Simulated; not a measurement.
## CSO under changes of volume

One of the cells (26.051 Å³/atom); the others are scaled copies at fixed shape and fractional positions:

```
S O C
1.0
     2.60072   -3.62786    0.00000
     2.60072    3.62786    0.00000
    -0.93099    0.00000    4.14162
S O C
1 1 1
Direct
  0.31168 0.31168 0.99850
  0.78374 0.78374 0.43643
  0.58039 0.58039 0.24835
```

The cell comes from a database or a generator and needn't be the stable form of this composition.

```yaml
Program: an electronic-structure code
Functional: PBE
Potentials_or_basis: all-electron LAPW, scalar-relativistic
Cutoff: 856 eV (chosen from the basis error)
Basis_error_allowed: 0.001 eV/atom
k_mesh: 7 × 7 × 7
Occupations: fermi-dirac, width 0.05 eV
Spin: no spin polarisation
```

```csv
volume (Å³/atom),energy over the lowest point (meV/atom),pressure (GPa),gap on the mesh (eV),largest force (eV/Å)
24.488,20.26,4.3,5.07,2.041
25.009,?,?,?,?
25.530,2.16,1.3,4.97,0.800
26.051,0.00,0.0,4.92,0.963
26.572,1.87,-1.2,4.87,1.449
27.093,7.39,-2.2,4.82,2.131
27.614,16.23,-3.2,4.77,2.769
```

Problem. What does the run at 25.009 Å³/atom give?

Solution. Energy over the lowest point 8.76 meV/atom; pressure 2.8 GPa; gap on the mesh 5.02 eV; largest force 1.399 eV/Å.

Worked out: A Birch-Murnaghan fit of order 3 (a polynomial in V^(-2/3)) to the other rows has its minimum at 26.06 Å³/atom with B0 = V·E''(V) = 62 GPa and B' = 3.9 at fixed shape and positions, which overstates the stiffness. It gives 8.76 meV/atom at 25.009 Å³/atom, against the run's 8.76, and -dE/dV = 2.8 GPa, against 2.8. A straight line through the other rows of the gap, of slope -2.5 eV per unit of ln V, gives 5.02 eV, against the run's 5.02.

Energies are extrapolated to zero smearing.

Caveats: an odd mesh through Γ misses points on the zone boundary, where band edges often lie; forces of over 1 eV/Å show positions far from the minimum, so gaps and moduli don't describe the material at rest (some runs).

Run times: 7 timed runs behind this (PBE single point; inputs of 3 atoms) took 2.5 to 2.9 min of wall time each (median 2.6 min), on 2 threads of Intel Xeon Platinum 8259CL (Skylake/Cascade Lake). Launch command: `dft run input.yaml --threads 2 --pin off --max-ram 6144MiB --backend cpu --events-out ev --progress --plain --runs-dir out`. The hosts were shared with other jobs. The program was a development build.
